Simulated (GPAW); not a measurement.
Here is a GPAW 26.7.0 calculation.

Contents of run.py:

```python
from ase import Atoms
from ase.calculators.mixing import SumCalculator
from ase.filters import FrechetCellFilter
from ase.io import write
from ase.optimize import BFGS
from dftd3.ase import DFTD3
from gpaw import GPAW, PW, setup_paths

setup_paths.insert(0, '.')

atoms = Atoms(['W'],
              cell=[[-1.582345, 1.582345, 1.582345],
                    [1.582345, -1.582345, 1.582345],
                    [1.582345, 1.582345, -1.582345]],
              scaled_positions=[[0.0, 0.0, 0.0]],
              pbc=True)

calc = GPAW(mode=PW(600),
            xc='PBEsol',
            kpts={'size': (12, 12, 12), 'gamma': True},
            occupations={'name': 'fermi-dirac', 'width': 0.05},
            nbands=16,
            convergence={'density': 1e-05, 'forces': 0.0001},
            maxiter=150,
            txt='gpaw.txt')
atoms.calc = SumCalculator([calc, DFTD3(damping='d3bj', params_tweaks=dict(method='pbesol', atm=True))])
opt = BFGS(FrechetCellFilter(atoms), trajectory='relax.traj', logfile='-')
done = opt.run(fmax=0.02, steps=60)
calc.write('gs.gpw')
write('result.traj', atoms)
print('Converged:', done)
print('Cell:', atoms.cell.cellpar().round(4))
print('Volume:', round(atoms.get_volume(), 4))
print(atoms.get_scaled_positions().round(5))
```

Potentials or basis: PAW data sets generated in the run's folder for this functional, pw.

Command:

```console
$ gpaw-setup -f PBEsol W
$ OMP_NUM_THREADS=1 python run.py
```

(1) What does it give for the space group after relaxing (to 0.05 Å)?

(2) Estimate the relaxed cell.

(3) What does it give for the relaxed volume?

Answers

(1) Im-3m (No. 229).

(2) a = 2.714 Å, b = 2.714 Å, c = 2.714 Å, α = 109.47°, β = 109.47°, γ = 109.47°.

(3) 15.39 Å³/atom.

Caveat: the real-space grid changes only in steps as the cell moves; pairwise dispersion overbinds metals, which lowers pressure and volume.

Timing: a run of the GPAW calculation behind this took 27 s of wall time on one thread of Arm Neoverse V2. The host was shared with other jobs, which can slow a run.
